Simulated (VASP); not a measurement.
The system is LaTe.

```
CELL_PARAMETERS angstrom
0.00000 3.21800 3.21800
3.21800 0.00000 3.21800
3.21800 3.21800 0.00000
ATOMIC_POSITIONS crystal
La 0.00000 0.00000 0.00000
Te 0.50000 0.50000 0.50000
```

```yaml
Program: VASP 6.6.1
Task: relaxation of cell and atoms
Functional: optPBE-vdW
Potentials_or_basis: VASP PAW PBE potentials, release 64 (La, Te)
Cutoff: 600 eV
k_mesh: 7 × 7 × 7
Occupations: fermi-dirac, width 0.05 eV
Spin: no spin polarisation
```

At the start: pressure 2.2 GPa; volume 33.32 Å³/atom.

**Question.** How do energy, volume and symmetry change on relaxing?

**Answer.** Over 3 steps the energy falls by 8.1 meV/atom and the volume is 34.57 Å³/atom (+3.7 %); space group Fm-3m (No. 225, to 0.05 Å).

The path:
| step | energy change (eV) | largest force (eV/Å) | pressure (GPa) | volume (Å³) |
| --- | --- | --- | --- | --- |
| 1 | 0.0000 | 0.0000 | 2.16 | 66.65 |
| 2 | -0.0075 | 0.0000 | -1.38 | 71.07 |
| 3 | -0.0162 | 0.0000 | -0.02 | 69.14 |

Final structure:
```cif
data_structure
_symmetry_space_group_name_H-M 'P 1'
_symmetry_Int_Tables_number 1
_cell_length_a 4.6069
_cell_length_b 4.6069
_cell_length_c 4.6069
_cell_angle_alpha 60.000
_cell_angle_beta 60.000
_cell_angle_gamma 60.000
_cell_volume 69.14
loop_
_atom_site_label
_atom_site_type_symbol
_atom_site_fract_x
_atom_site_fract_y
_atom_site_fract_z
_atom_site_occupancy
La1 La 0.00000 0.00000 0.00000 1
Te1 Te 0.50000 0.50000 0.50000 1
```

Caveat: the PAW data sets were made with another functional, which shifts forces and pressure a little.

Time and hardware: the optPBE-vdW cell relaxation behind this (2 atoms in its input) needed 4.4 min (wall time) on one MPI rank of Intel Xeon Platinum 8259CL (Skylake/Cascade Lake). Launch command: `mpirun -np 1 vasp_std > vasp.out`. The host was shared with other jobs.
